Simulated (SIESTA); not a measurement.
# ZrO2 under changes of volume

One of the cells (11.730 Å³/atom); the others are scaled copies at fixed shape and fractional positions:

```
Zr O
1.0
     5.14870    0.00000    0.00000
     0.00000    5.20230    0.00000
    -0.84776    0.00000    5.25516
Zr O
4 8
Direct
  0.27620 0.46030 0.70900
  0.72380 0.96030 0.79100
  0.72380 0.53970 0.29100
  0.27620 0.03970 0.20900
  0.06940 0.16850 0.84630
  0.93060 0.66850 0.65370
  0.93060 0.83150 0.15370
  0.06940 0.33150 0.34630
  0.44900 0.74410 0.97920
  0.55100 0.24410 0.52080
  0.55100 0.25590 0.02080
  0.44900 0.75590 0.47920
```

- Program: SIESTA 5.4.2
- Functional: PBE
- Potentials or basis: PseudoDojo 0.4 standard (PBE files)
- Basis: DZP (energy shift 0.01 Ry)
- Grid cutoff: 800 Ry
- Energy shift: 0.01 Ry
- k mesh: 4 × 4 × 4
- Occupations: fermi-dirac, width 0.05 eV
- Spin: no spin polarisation

| volume (Å³/atom) | energy over the lowest point (meV/atom) | pressure (GPa) | gap on the mesh (eV) | largest force (eV/Å) |
| --- | --- | --- | --- | --- |
| 11.026 | 80.28 | 26.1 | 3.65 | 0.860 |
| 11.261 | 47.16 | 19.3 | 3.58 | 0.709 |
| 11.495 | ? | ? | ? | ? |
| 11.730 | 8.16 | 7.7 | 3.43 | 0.441 |
| 11.965 | 0.60 | 2.7 | 3.36 | 0.333 |
| 12.199 | 0.00 | -1.8 | 3.29 | 0.257 |
| 12.434 | 5.70 | -5.9 | 3.22 | 0.225 |

Question: What does the run at 11.495 Å³/atom give?

Answer: Energy over the lowest point 23.40 meV/atom; pressure 13.2 GPa; gap on the mesh 3.50 eV; largest force 0.564 eV/Å.

Worked out: A Birch-Murnaghan fit of order 3 (a polynomial in V^(-2/3)) to the other rows has its minimum at 12.10 Å³/atom with B0 = V·E''(V) = 232 GPa and B' = 4.0 at fixed shape and positions, which overstates the stiffness. It gives 23.47 meV/atom at 11.495 Å³/atom, against the run's 23.40, and -dE/dV = 13.2 GPa, against 13.2. A straight line through the other rows of the gap, of slope -3.59 eV per unit of ln V, gives 3.50 eV, against the run's 3.50.

Energies are extrapolated to zero smearing.

Caveats: semicore shells carry a single zeta, which can move pressures by several GPa and volumes by a few percent; the basis of atomic orbitals isn't converged, which shifts pressures, moduli and gaps.

A mesh can miss the band edges. Spin-orbit coupling on Zr is left out.

Cost: 7 timed runs behind this (PBE single point; inputs of 12 atoms) needed 2.2 to 2.3 min of wall time each (median 2.2 min), on one thread of Arm Neoverse V1. Launch command of the longest: `siesta ZrO2.fdf > ZrO2.out 2>&1`. The hosts were shared, so the times are rough.
